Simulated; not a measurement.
## PaCl$_{4}$: single run

Run with:

```bash
dft run input.yaml --threads 1 --pin off --max-ram 2560MiB --backend cpu --events-out ev --progress --plain --runs-dir out
```

input.yaml:

```yaml
crystal:
  lattice:
    - [-4.205777, 4.205777, 3.755929]
    - [4.205777, -4.205777, 3.755929]
    - [4.205777, 4.205777, -3.755929]
  atoms:
    - { symbol: Cl, position: [0.352, 0.795, 0.557] }
    - { symbol: Cl, position: [0.795, 0.738, 0.443] }
    - { symbol: Cl, position: [0.738, 0.795, 0.943] }
    - { symbol: Cl, position: [0.795, 0.352, 0.057] }
    - { symbol: Cl, position: [0.648, 0.205, 0.443] }
    - { symbol: Cl, position: [0.205, 0.648, 0.943] }
    - { symbol: Cl, position: [0.262, 0.205, 0.057] }
    - { symbol: Cl, position: [0.205, 0.262, 0.557] }
    - { symbol: Pa, position: [0.125, 0.875, 0.25] }
    - { symbol: Pa, position: [0.875, 0.125, 0.75] }
  symmetry: { tolerance: 0.0003 }
kpoints:
  mp_grid: { grid: [3, 3, 3], shift: [0, 0, 0] }
magnetization:
  spin_polarized: false
scf:
  occupations: { method: methfessel_paxton, width: 0.005 }
hamiltonian:
  pseudopotentials: { kind: paw, source: jth }
  xc: revpbe
basis:
  ecutwfc: 420
output:
  forces: true
  stress: true
  eigenvalues: true
```

Origin of the cell: a database entry, scaled a little.

Output:

```
Error: no pseudopotential record for Pa at <dir> Nothing was run.
  By this build's list the table `kind: paw`, `source: jth` of `hamiltonian.pseudopotentials` has no Pa in this build's library.
Fix: take Pa from another table that serves this run, or name a record of your own for Pa alone.
  `kind`, and `accuracy` or `source` (`level` with this project's own files alone, `core` of norm-conserving files with no table named), under `hamiltonian.pseudopotentials` apply to every element of the deck. For PBE this build's library has files of Pa, which may not all serve this run, under
    kind: paw      source: dft (the limits of `source: dft`: that key's Limitations)
    kind: nc       accuracy: standard or stringent
  To change Pa alone, name a record of the deck's `kind` under `hamiltonian.pseudopotentials.paw`, as `Pa: <path>` (`python -m dft.pseudopotential add <file.upf> <file.paw>` makes one from a UPF file).
  `python` is the interpreter of the environment that holds the engine's wheel, or a checkout's `.venv/bin/python`.
```

The input was rejected before any iteration.

Caveats: forces of this functional can be a tenth off on datasets made under PBE; no spin-orbit coupling, though heavy elements are present; the k mesh is coarse if the cell is a metal.

Timing: the run behind this (10 atoms in its input) lasted 0.02 s of wall time on one thread of Arm Neoverse V2. The host was shared, so the time is rough. The program was a development build.
